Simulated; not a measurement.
# CdTe: moving Cd off its site

CdTe, P6_3mc, a = 4.677 Å, c = 7.665 Å. This isn't the usual stable structure of the compound. The program: PBE, PAW, 420 eV, Γ-centred 6×6×4 mesh on 4 atoms, Gaussian smearing 0.05 eV; no spin polarisation.

```
Cd Te
1.0
     4.67673    0.00000    0.00000
    -2.33837    4.05017    0.00000
     0.00000    0.00000    7.66549
Cd Te
2 2
Direct
  0.33333 0.66667 0.00022
  0.66667 0.33333 0.50022
  0.33333 0.66667 0.37478
  0.66667 0.33333 0.87478
```

Atom 1 (Cd) moves by x along the unit vector (-0.500, -0.866, 0.000), with its periodic images; all else is held. y is the free energy of the cell over the start, F the force along the path summed over the moved atoms.

| x (Å) | y (meV) | F (eV/Å) |
| --- | --- | --- |
| -0.100 | 18.08 | 0.36 |
| -0.060 | 6.48 | 0.22 |
| -0.020 | ? | ? |
| 0.000 | 0.00 | 0.00 |
| 0.040 | 2.88 | -0.14 |
| 0.080 | 11.54 | -0.29 |

Problem. Fit y = c2 x² + c3 x³ + c4 x⁴ to the energies of the other rows, give the force constant, and predict energy and force of the missing row.

Solution. Least squares on the rows shown. y = 1796.1 x² − 3.3661 x³ + 1155.8 x⁴. The force constant is 2 c2 = 3.59 eV/Å² (for all images moving together, not for a lone atom). The force −dy/dx at the missing row is 0.07 eV/Å (computed 0.07). At x = -0.020 the fit asked for gives 0.72 meV. The run gave 0.72 meV, the same to the digits shown.

Cost: 6 runs of about 3 core-minutes in all, on Intel Xeon Platinum 8259CL (Skylake/Cascade Lake) (shared hosts).